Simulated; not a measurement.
Runs of the program on Cu. The structure is orthorhombic, space group Cmcm (No. 63). The conventional cell has a = 2.437 Å, b = 7.953 Å, c = 2.475 Å, α = 90.00°, β = 90.00°, γ = 90.00°. Cu (site symmetry m2m) has 10 Cu at 2.44 to 2.54 Å as nearest neighbours. This isn't the form of Cu at room conditions, which is fcc.

| task | level | cutoff (eV) | pressure (GPa) | V0 of scaled cells (Å³/atom) | B0 (GPa) | largest force (eV/Å) |
| --- | --- | --- | --- | --- | --- | --- |
| equation of state | PBEsol | - | - | 11.87 | (a) | - |
| band structure | LDA | 330 | (c) | - | - | 0.04 |
| band structure | r2SCAN | 329 | 0.2 | - | - | 0.01 |
| equation of state | LDA | - | - | (b) | 173 | - |
| equation of state | r2SCAN | - | - | 12.01 | 146 | - |
| band structure | PBEsol | 329 | -1.5 | - | - | 0.01 |

Alike in all rows: potentials or basis all-electron LAPW, scalar-relativistic; no spin polarisation; cell as given; k mesh 11 × 11 × 11; smearing fermi-dirac 0.05 eV; basis error allowed 0.001 eV/atom.

Q: Estimate the missing entries.

A: (a) 153; (b) 11.41; (c) -7.6.

Caveats: the cell was scaled at fixed shape and fractional positions, which overstates the stiffness of a crystal with free parameters, most of all of layers and chains (some runs).

Not every run made on this cell is shown here.

Timing: 6 timed runs behind this (inputs of 2 atoms) needed 51 s to 13 min of wall time each (median 6.7 min), on one thread of AMD EPYC 7R43 (Zen 3) or Intel Xeon at 2.5 GHz (Skylake/Cascade Lake). Among them: r2SCAN band structure, 51 s; LDA equation of state, 13 min. The times give a sense of scale, and aren't a controlled comparison. The hosts were shared with other jobs. The program was a development build.
